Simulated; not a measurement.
## Relaxation: ZrGeSe

input.yaml:

```yaml
crystal:
  lattice:
    - [3.678039, 0.0, 0.0]
    - [0.0, 3.678039, 0.0]
    - [0.0, 0.0, 8.21329]
  atoms:
    - { symbol: Ge, position: [0.0, 0.0, 0.0] }
    - { symbol: Ge, position: [0.5, 0.5, 0.0] }
    - { symbol: Zr, position: [0.0, 0.5, 0.268] }
    - { symbol: Zr, position: [0.5, 0.0, 0.732] }
    - { symbol: Se, position: [0.0, 0.5, 0.618] }
    - { symbol: Se, position: [0.5, 0.0, 0.382] }
  symmetry: { tolerance: 0.0003 }
kpoints:
  mp_grid: { grid: [5, 5, 3], shift: [0, 0, 0] }
magnetization:
  spin_polarized: false
scf:
  occupations: { method: fermi_dirac }
  max_iter: 75
hamiltonian:
  pseudopotentials: { kind: paw }
  xc: pbe
basis:
  ecutwfc: 420
output:
  forces: true
  stress: true
  eigenvalues: true
relax:
  max_steps: 1
  cell: {}
```

The command:

```bash
dft run input.yaml --threads 1 --pin off --max-ram 2560MiB --backend cpu --events-out ev --progress --plain --runs-dir out
```

Origin of the cell: a database entry, scaled a little.

The smearing width isn't typed, so it takes its default of 0.1 eV.

Output (shortened):

```
SCF iter   1: F=—  HF=-27901.969384 eV  Δρ=4.47e-3  dr2=4.86e-2
SCF iter   2: F=—  HF=-27901.967901 eV  Δρ=2.31e-3  dr2=1.53e-2
SCF iter   3: F=—  HF=-27901.968540 eV  Δρ=6.21e-4  dr2=2.43e-3
SCF iter   4: F=—  HF=-27901.968384 eV  Δρ=3.09e-4  dr2=3.33e-4
[… 3 lines left out …]
SCF iter   8: F=—  HF=-27901.968263 eV  Δρ=5.28e-6  dr2=4.95e-8
SCF iter   9: F=—  HF=-27901.968263 eV  Δρ=2.26e-6  dr2=4.44e-9
SCF iter  10: F=—  HF=-27901.968263 eV  Δρ=3.31e-7  dr2=1.19e-10
SCF iter  11: F=-27901.968263 eV  HF=-27901.968263 eV  Δρ=7.24e-8  dr2=7.75e-12
relax step   1: F+E_penalty+E_count = -27901.968263 eV  Δ(F+E_penalty+E_count) = +0.000e0 eV  max|allowed force component| = 3.972e-1 eV/Å  Δτ_max = 0.0000 Å  P = +5.833 GPa  Ω = 111.109 Å³  (11 SCF iters, accepted)
Error: variable-cell relaxation did not converge after 1 steps: max|allowed force component| = 3.97e-1 eV/Å (threshold 1.0e-2), largest principal stress residual = 5.97e0 GPa on the free part of the cell (threshold 5.0e-2). […]
SCF 1 converged in 11 iterations: F = -27901.968263 eV  dr2 = 7.75e-12
Step failed. What follows is not a result of the run: it is the report of the last solve that finished, which converged after 11 SCF iterations.
Free energy (F): -27901.968263 eV
Harris-Foulkes:  -27901.968263 eV  (|F-HF|=7.28e-12)
Internal energy: -27901.899645 eV  (E = F + TS)
E sigma→0 (E₀):  -27901.933954 eV
Entropy (-TS):   -0.068618 eV (-11.436 meV/atom)
[… 20 lines left out …]
  atom   4  Zr     0.000000     0.000000     0.397240
  atom   5  Se     0.000000     0.000000     0.021328
  atom   6  Se     0.000000     0.000000    -0.021328
  max |Σ_I F_I| component: 0.00e0 eV/Å
--- Stress (GPa, compression-positive) ---
        5.969156       0.000000       0.000000
        0.000000       5.969156       0.000000
        0.000000       0.000000       5.560848
  P = ⅓ Tr σ = 5.8331 GPa (58.331 kbar)
End of that report.
this run last wrote the structure of step 1 to <dir>
```

Task: What went wrong?

Result: It holds too few relaxation steps: `relax.max_steps` typed as 1. The calculation stopped without meeting its thresholds.

It ran for 6.6 s on 1 thread of Arm Neoverse V1, with other jobs on the host, peak memory 0.4 GiB, from the program's own first density.
